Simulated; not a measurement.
The system is Ga2AsP.

```xyz
4
Lattice="1.9651 1.1346 6.4173 -1.9651 1.1346 6.4173 0.0000 -2.2691 6.4173" Properties=species:S:1:pos:R:3 pbc="T T T"
As    0.0000    0.0000   16.8466
Ga    0.0000    0.0000    9.5779
Ga    0.0000    0.0000    0.0471
P     0.0000    0.0000    7.2190
```

The cell comes from a database or a generator and needn't be the stable form of this composition.

Base run:

```yaml
Program: an electronic-structure code
Functional: PBEsol
Potentials_or_basis: built-in PAW
Cutoff: 420 eV
Density_cutoff: 1680 eV
k_mesh: 8 × 8 × 8
Occupations: fermi-dirac, width 0.05 eV
Spin: no spin polarisation
```

Its results: band gap on the k mesh 0.93 eV, direct; pressure -0.4 GPa; largest force 0.023 eV/Å.

Question: The run is repeated on the same cell with these changes: functional from PBEsol to r2SCAN; cutoff from 420 eV to 500 eV; density cutoff from 1680 eV to 2000 eV. What comes out?

Answer: Band gap on the k mesh 1.46 eV, direct; pressure 0.0 GPa; largest force 0.016 eV/Å.

r2SCAN gives the wider gap, since meta-GGAs in the generalised Kohn-Sham scheme recover part of the derivative discontinuity.

Caveats: the PAW data sets come from PBE, with cores solved anew for the run's functional, which leaves a small shift of forces and pressure.

Not every run made on this cell is shown here.

Wall time of the runs with 4 atoms in the input: PBEsol band structure, 11 s on 2 threads of AMD EPYC 9R45 (Zen 5); r2SCAN band structure, 27 s on 2 threads of Intel Xeon Platinum 8375C (Ice Lake). This isn't a like-for-like benchmark. The hosts were shared, and the program was a development build.
